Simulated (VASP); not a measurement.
# AlP (F-43m) in VASP: further runs, part 2 of 2

VASP 6.6.1. Earlier steps stand in the parts before.

**4. G0W0 quasiparticle levels, PBE**

POSCAR reads:

```
AlP
1.0
    0.0000000000      2.7255000000      2.7255000000
    2.7255000000      0.0000000000      2.7255000000
    2.7255000000      2.7255000000      0.0000000000
P Al
1 1
Direct
    0.7500000000      0.7500000000      0.7500000000
    0.0000000000      0.0000000000      0.0000000000
```

INCAR.step1 reads:

```
ALGO = Normal
EDIFF = 1E-8
ENCUT = 450
GGA = PE
ISMEAR = 0
LASPH = True
LCHARG = False
LREAL = False
LWAVE = True
NELM = 100
PREC = Accurate
SIGMA = 0.01
```

INCAR.step2 reads:

```
ALGO = Exact
EDIFF = 1E-8
ENCUT = 450
GGA = PE
ISMEAR = 0
ISTART = 1
LASPH = True
LCHARG = False
LOPTICS = True
LREAL = False
LWAVE = True
NBANDS = 101
NELM = 1
PREC = Accurate
SIGMA = 0.01
```

INCAR.step3 reads:

```
ALGO = EVGW0
EDIFF = 1E-8
ENCUT = 450
ENCUTGW = 50
GGA = PE
ISMEAR = 0
ISTART = 1
LASPH = True
LCHARG = False
LREAL = False
LWAVE = False
NBANDS = 101
NBANDSGW = 12
NELMGW = 1
NOMEGA = 48
PREC = Accurate
PRECFOCK = Fast
SIGMA = 0.01
```

KPOINTS reads:

```
k-points
0
Gamma
  3 3 3
```

Potentials or basis: VASP PAW PBE potentials, release 64 (P_GW, Al_GW).

The run is started by

```bash
$ cat potpaw_PBE.64/P_GW/POTCAR potpaw_PBE.64/Al_GW/POTCAR > POTCAR
$ cp INCAR.step1 INCAR
$ mpirun -np 1 vasp_std > vasp.out
$ cp INCAR.step2 INCAR
$ mpirun -np 1 vasp_std > vasp.out
$ cp INCAR.step3 INCAR
$ mpirun -np 1 vasp_std > vasp.out
```

OUTCAR:

```text
EDIFF = 1E-8
   ENCUT = 450
   ENCUTGW = 50
   GGA = PE
   ISMEAR = 0
   ISTART = 1
   LASPH = True
   LREAL = False
   NELMGW = 1
   PREC = Accurate
   PRECFOCK = Fast

 Found      4 irreducible k-points:

 Following reciprocal coordinates:
            Coordinates               Weight
[... 87 lines left out ...]
      2       4.0186       3.7506     -12.3346     -11.9873     -14.4720       0.7718       2.0000       0.0828
      3       4.0186       3.7506     -12.3346     -11.9873     -14.4720       0.7718       2.0000       0.0828
      4       4.0186       3.7506     -12.3346     -11.9873     -14.4720       0.7718       2.0000       0.0828
      5       7.3455       7.8289      -9.5043     -10.1275      -5.2000       0.7757       0.0000      -0.0962
      6       8.5126       8.9783      -9.0340      -9.6479      -4.7204       0.7586       0.0000      -0.0984
      7       8.5126       8.9783      -9.0340      -9.6479      -4.7204       0.7586       0.0000      -0.0984
      8       8.5126       8.9783      -9.0340      -9.6479      -4.7204       0.7586       0.0000      -0.0984
      9      12.7747      13.3630      -9.1702      -9.9378      -4.1382       0.7664       0.0000      -0.1799
     10      12.7747      13.3630      -9.1702      -9.9378      -4.1382       0.7664       0.0000      -0.1799
     11      14.2953      14.2601      -7.7675      -7.7231      -2.1975       0.7913       0.0000      -0.4288
     12      16.2347      16.2362      -7.9842      -7.9861      -2.0547       0.7578       0.0000      -0.6033
[... 36 lines left out ...]
      1      -5.3117      -5.4559     -12.2672     -12.0561     -18.5217       0.6830       2.0000       0.8629
      2      -0.9402      -1.4481     -11.1134     -10.4171     -14.5550       0.7294       2.0000       0.2226
      3       0.4339      -0.1156     -10.8927     -10.1583     -13.5865       0.7483       2.0000       0.1429
      4       2.5228       2.1230     -11.8020     -11.2765     -14.1946       0.7608       2.0000       0.0901
      5       6.7839       7.0263      -8.4721      -8.7830      -4.3897       0.7797       0.0000      -0.0868
      6      10.4000      10.8496      -9.4641     -10.0455      -4.9274       0.7733       0.0000      -0.1428
      7      11.5511      12.0124      -9.2111      -9.8324      -4.1493       0.7425       0.0000      -0.2084
      8      11.8214      12.4094      -9.8692     -10.6622      -5.0235       0.7416       0.0000      -0.1837
      9      12.9114      13.3901      -9.1729      -9.8046      -4.0419       0.7577       0.0000      -0.2413
     10      12.9183      13.2250      -8.9174      -9.3301      -3.2712       0.7431       0.0000      -0.3189
     11      19.2473      19.4168      -8.5074      -8.7317      -2.4092       0.7556       0.0000      -0.7210
     12      19.7016      19.8022      -8.5806      -8.7127      -2.3057       0.7617       0.0000      -0.8341
```

Wall time 20 s (1 thread of Intel Xeon Platinum 8488C (Sapphire Rapids), shared host); peak memory 0.25 GiB.

These settings aren't checked as converged: the numbers below hold their error.

What came out:

```
Band gap on the k mesh, mean-field level : 2.15 eV, indirect (least direct gap 3.33 eV)
Quasiparticle gap                        : 2.61 eV
Least direct quasiparticle gap           : 4.08 eV
```

Caveat: the k mesh is coarse (spacing up to 0.67 Å⁻¹), so the values aren't converged; bands, screening cutoff and mesh are small and nothing is extrapolated, so the quasiparticle values aren't converged; an odd mesh through Γ misses points on the zone boundary, where band edges often lie.

**5. G0W0 quasiparticle levels, PBE**

POSCAR is that of step 4.

INCAR.step1 is that of step 4.

INCAR.step2: that of step 4 with these lines changed.

```diff
@@ -11,3 +11,3 @@
 LWAVE = True
-NBANDS = 101
+NBANDS = 52
 NELM = 1
```

INCAR.step3: that of step 4 with these lines changed.

```diff
@@ -3,3 +3,3 @@
 ENCUT = 450
-ENCUTGW = 50
+ENCUTGW = 150
 GGA = PE
@@ -11,3 +11,3 @@
 LWAVE = False
-NBANDS = 101
+NBANDS = 52
 NBANDSGW = 12
```

KPOINTS is that of step 4.

Potentials or basis: VASP PAW PBE potentials, release 64 (P_GW, Al_GW).

The run is started by

```bash
$ cat potpaw_PBE.64/P_GW/POTCAR potpaw_PBE.64/Al_GW/POTCAR > POTCAR
$ cp INCAR.step1 INCAR
$ mpirun -np 1 vasp_std > vasp.out
$ cp INCAR.step2 INCAR
$ mpirun -np 1 vasp_std > vasp.out
$ cp INCAR.step3 INCAR
$ mpirun -np 1 vasp_std > vasp.out
```

OUTCAR:

```text
EDIFF = 1E-8
   ENCUT = 450
   ENCUTGW = 150
   GGA = PE
   ISMEAR = 0
   ISTART = 1
   LASPH = True
   LREAL = False
   NELMGW = 1
   PREC = Accurate
   PRECFOCK = Fast

 Found      4 irreducible k-points:

 Following reciprocal coordinates:
            Coordinates               Weight
[... 85 lines left out ...]
      1      -7.5325      -8.0343     -11.7338     -11.0661     -18.3884       0.7516       2.0000       1.4135
      2       4.0186       3.5950     -12.5390     -11.9873     -14.4720       0.7679       2.0000       0.0721
      3       4.0186       3.5950     -12.5390     -11.9873     -14.4720       0.7679       2.0000       0.0721
      4       4.0186       3.5950     -12.5390     -11.9873     -14.4720       0.7679       2.0000       0.0721
      5       7.3455       7.8003      -9.5381     -10.1275      -5.2000       0.7717       0.0000      -0.1000
      6       8.5126       9.0118      -8.9909      -9.6479      -4.7204       0.7599       0.0000      -0.1016
      7       8.5126       9.0118      -8.9909      -9.6479      -4.7204       0.7599       0.0000      -0.1016
      8       8.5126       9.0118      -8.9909      -9.6479      -4.7204       0.7599       0.0000      -0.1016
      9      12.7747      13.3992      -9.1184      -9.9378      -4.1382       0.7621       0.0000      -0.1762
     10      12.7747      13.3992      -9.1184      -9.9378      -4.1382       0.7621       0.0000      -0.1762
     11      14.2953      14.3799      -7.6162      -7.7231      -2.1975       0.7924       0.0000      -0.4109
     12      16.2347      16.3653      -7.8143      -7.9861      -2.0547       0.7602       0.0000      -0.5993
[... 36 lines left out ...]
      1      -5.3117      -5.6780     -12.5956     -12.0561     -18.5217       0.6788       2.0000       0.8579
      2      -0.9402      -1.5391     -11.2439     -10.4171     -14.5550       0.7244       2.0000       0.2111
      3       0.4339      -0.1783     -10.9837     -10.1583     -13.5865       0.7418       2.0000       0.1343
      4       2.5228       2.0029     -11.9649     -11.2765     -14.1946       0.7552       2.0000       0.0827
      5       6.7839       7.0738      -8.4101      -8.7830      -4.3897       0.7775       0.0000      -0.0862
      6      10.4000      10.8541      -9.4582     -10.0455      -4.9274       0.7733       0.0000      -0.1497
      7      11.5511      12.0469      -9.1624      -9.8324      -4.1493       0.7400       0.0000      -0.2125
      8      11.8214      12.3993      -9.8754     -10.6622      -5.0235       0.7346       0.0000      -0.1877
      9      12.9114      13.4313      -9.1171      -9.8046      -4.0419       0.7562       0.0000      -0.2416
     10      12.9183      13.2800      -8.8437      -9.3301      -3.2712       0.7435       0.0000      -0.3230
     11      19.2473      19.5113      -8.3828      -8.7317      -2.4092       0.7569       0.0000      -0.7251
     12      19.7016      19.9080      -8.4411      -8.7127      -2.3057       0.7602       0.0000      -0.8344
```

OUTCAR.step1:

```text
EDIFF = 1E-8
   ENCUT = 450
   GGA = PE
   ISMEAR = 0
   LASPH = True
[... 151 lines left out ...]
 -----------------------------------------------------------------------------------
      4.08825      4.08825      4.08825         0.000000      0.000000     -0.000000
      0.00000      0.00000      0.00000        -0.000000     -0.000000      0.000000
 -----------------------------------------------------------------------------------
    total drift:                                0.000000      0.000000      0.000000

  FREE ENERGIE OF THE ION-ELECTRON SYSTEM (eV)
  ---------------------------------------------------
  free  energy   TOTEN  =        -9.9912697340 eV

  energy  without entropy=       -9.9912697340  energy(sigma->0) =       -9.99126973
```

OUTCAR.step2:

```text
EDIFF = 1E-8
   ENCUT = 450
   GGA = PE
   ISMEAR = 0
[... 518 lines left out ...]
  --------------------------------------------------------------------------------------------------------------
     0.00000    16.40842    16.40842    16.40842     0.00000     0.00000    -0.00000
     0.82690    17.05970    17.05970    17.05970     0.00000     0.00000    -0.00000
     1.65379    19.46954    19.46954    19.46954     0.00000     0.00000    -0.00000
     2.48069    26.08382    26.08382    26.08382     0.00000     0.00000    -0.00000
     3.30758    47.84854    47.84854    47.84854     0.00000     0.00000    -0.00000
     4.13448    13.93135    13.93135    13.93135     0.00000     0.00000    -0.00000
[... 92 lines left out ...]
    81.03579     0.94742     0.94742     0.94742    -0.00000    -0.00000     0.00000
    81.86268     0.94851     0.94851     0.94851    -0.00000    -0.00000     0.00000
```

It took 20 s on 1 thread of Intel Xeon Platinum 8488C (Sapphire Rapids), shared host; peak memory 0.24 GiB.

The run converged, but some of its settings lie outside the range that counts as converged, so its numbers aren't taken as properties of the crystal.

What came out:

* Band gap on the k mesh, mean-field level: 2.15 eV, indirect (least direct gap 3.33 eV)
* Quasiparticle gap: 2.82 eV
* Least direct quasiparticle gap: 4.21 eV

Caveat: the k mesh is coarse (spacing up to 0.67 Å⁻¹), so the values aren't converged; bands, screening cutoff and mesh are small and nothing is extrapolated, so the quasiparticle values aren't converged; an odd mesh through Γ misses points on the zone boundary, where band edges often lie.

**6. G0W0 quasiparticle levels, PBE**

POSCAR is that of step 5.

INCAR.step1 is that of step 5.

INCAR.step2 is that of step 5.

INCAR.step3: that of step 5 with these lines changed.

```diff
@@ -14,3 +14,3 @@
 NELMGW = 1
-NOMEGA = 48
+NOMEGA = 100
 PREC = Accurate
```

KPOINTS is that of step 5.

Potentials or basis: VASP PAW PBE potentials, release 64 (P_GW, Al_GW).

The run is started by

```bash
$ cat potpaw_PBE.64/P_GW/POTCAR potpaw_PBE.64/Al_GW/POTCAR > POTCAR
$ cp INCAR.step1 INCAR
$ mpirun -np 1 vasp_std > vasp.out
$ cp INCAR.step2 INCAR
$ mpirun -np 1 vasp_std > vasp.out
$ cp INCAR.step3 INCAR
$ mpirun -np 1 vasp_std > vasp.out
```

OUTCAR:

```text
EDIFF = 1E-8
   ENCUT = 450
   ENCUTGW = 150
   GGA = PE
   ISMEAR = 0
   ISTART = 1
   LASPH = True
   LREAL = False
   NELMGW = 1
   PREC = Accurate
   PRECFOCK = Fast

 Found      4 irreducible k-points:

 Following reciprocal coordinates:
            Coordinates               Weight
[... 85 lines left out ...]
      1      -7.5325      -8.0587     -11.6339     -11.0661     -18.3884       0.9267       2.0000       1.4136
      2       4.0186       3.5918     -12.5454     -11.9873     -14.4720       0.7648       2.0000       0.0240
      3       4.0186       3.5918     -12.5454     -11.9873     -14.4720       0.7648       2.0000       0.0240
      4       4.0186       3.5918     -12.5454     -11.9873     -14.4720       0.7648       2.0000       0.0240
      5       7.3455       7.7876      -9.5536     -10.1275      -5.2000       0.7703       0.0000      -0.0471
      6       8.5126       9.0108      -9.0066      -9.6479      -4.7204       0.7769       0.0000      -0.0490
      7       8.5126       9.0108      -9.0066      -9.6479      -4.7204       0.7769       0.0000      -0.0490
      8       8.5126       9.0108      -9.0066      -9.6479      -4.7204       0.7769       0.0000      -0.0490
      9      12.7747      13.3928      -9.1323      -9.9378      -4.1382       0.7674       0.0000      -0.1146
     10      12.7747      13.3928      -9.1323      -9.9378      -4.1382       0.7674       0.0000      -0.1146
     11      14.2953      14.3690      -7.6375      -7.7231      -2.1975       0.8618       0.0000      -0.3740
     12      16.2347      16.3218      -7.8783      -7.9861      -2.0547       0.8082       0.0000      -0.5454
[... 36 lines left out ...]
      1      -5.3117      -5.6428     -12.5680     -12.0561     -18.5217       0.6467       2.0000       0.7115
      2      -0.9402      -1.5447     -11.2407     -10.4171     -14.5550       0.7340       2.0000       0.1287
      3       0.4339      -0.1845     -10.9847     -10.1583     -13.5865       0.7484       2.0000       0.0661
      4       2.5228       2.0019     -11.9687     -11.2765     -14.1946       0.7525       2.0000       0.0312
      5       6.7839       7.0684      -8.4180      -8.7830      -4.3897       0.7795       0.0000      -0.0382
      6      10.4000      10.8228      -9.4952     -10.0455      -4.9274       0.7684       0.0000      -0.0907
      7      11.5511      12.0279      -9.1925      -9.8324      -4.1493       0.7450       0.0000      -0.1429
      8      11.8214      12.3958      -9.8973     -10.6622      -5.0235       0.7510       0.0000      -0.1304
      9      12.9114      13.3946      -9.1375      -9.8046      -4.0419       0.7242       0.0000      -0.1721
     10      12.9183      13.2415      -8.8892      -9.3301      -3.2712       0.7330       0.0000      -0.2324
     11      19.2473      19.4508      -8.4535      -8.7317      -2.4092       0.7316       0.0000      -0.6315
     12      19.7016      19.8201      -8.5539      -8.7127      -2.3057       0.7466       0.0000      -0.7541
```

OUTCAR.step1:

```text
EDIFF = 1E-8
   ENCUT = 450
   GGA = PE
   ISMEAR = 0
   LASPH = True
[... 151 lines left out ...]
 -----------------------------------------------------------------------------------
      4.08825      4.08825      4.08825         0.000000      0.000000     -0.000000
      0.00000      0.00000      0.00000        -0.000000     -0.000000      0.000000
 -----------------------------------------------------------------------------------
    total drift:                                0.000000      0.000000      0.000000

  FREE ENERGIE OF THE ION-ELECTRON SYSTEM (eV)
  ---------------------------------------------------
  free  energy   TOTEN  =        -9.9912697340 eV

  energy  without entropy=       -9.9912697340  energy(sigma->0) =       -9.99126973
```

OUTCAR.step2:

```text
EDIFF = 1E-8
   ENCUT = 450
   GGA = PE
   ISMEAR = 0
[... 518 lines left out ...]
  --------------------------------------------------------------------------------------------------------------
     0.00000    16.40842    16.40842    16.40842     0.00000     0.00000    -0.00000
     0.82690    17.05970    17.05970    17.05970     0.00000     0.00000    -0.00000
     1.65379    19.46954    19.46954    19.46954     0.00000     0.00000    -0.00000
     2.48069    26.08382    26.08382    26.08382     0.00000     0.00000    -0.00000
     3.30758    47.84854    47.84854    47.84854     0.00000     0.00000    -0.00000
     4.13448    13.93135    13.93135    13.93135     0.00000     0.00000    -0.00000
[... 92 lines left out ...]
    81.03579     0.94742     0.94742     0.94742    -0.00000    -0.00000     0.00000
    81.86268     0.94851     0.94851     0.94851    -0.00000    -0.00000     0.00000
```

Wall time 27 s (1 thread of Intel Xeon Platinum 8488C (Sapphire Rapids), shared host); peak memory 0.25 GiB.

These settings aren't checked as converged: the numbers below hold their error.

What came out:

```yaml
Band_gap_on_the_k_mesh_mean-field_level: 2.15 eV, indirect (least direct gap 3.33 eV)
Quasiparticle_gap: 2.82 eV
Least_direct_quasiparticle_gap: 4.20 eV
```

Caveat: the k mesh is coarse (spacing up to 0.67 Å⁻¹), so the values aren't converged; bands, screening cutoff and mesh are small and nothing is extrapolated, so the quasiparticle values aren't converged; an odd mesh through Γ misses points on the zone boundary, where band edges often lie.
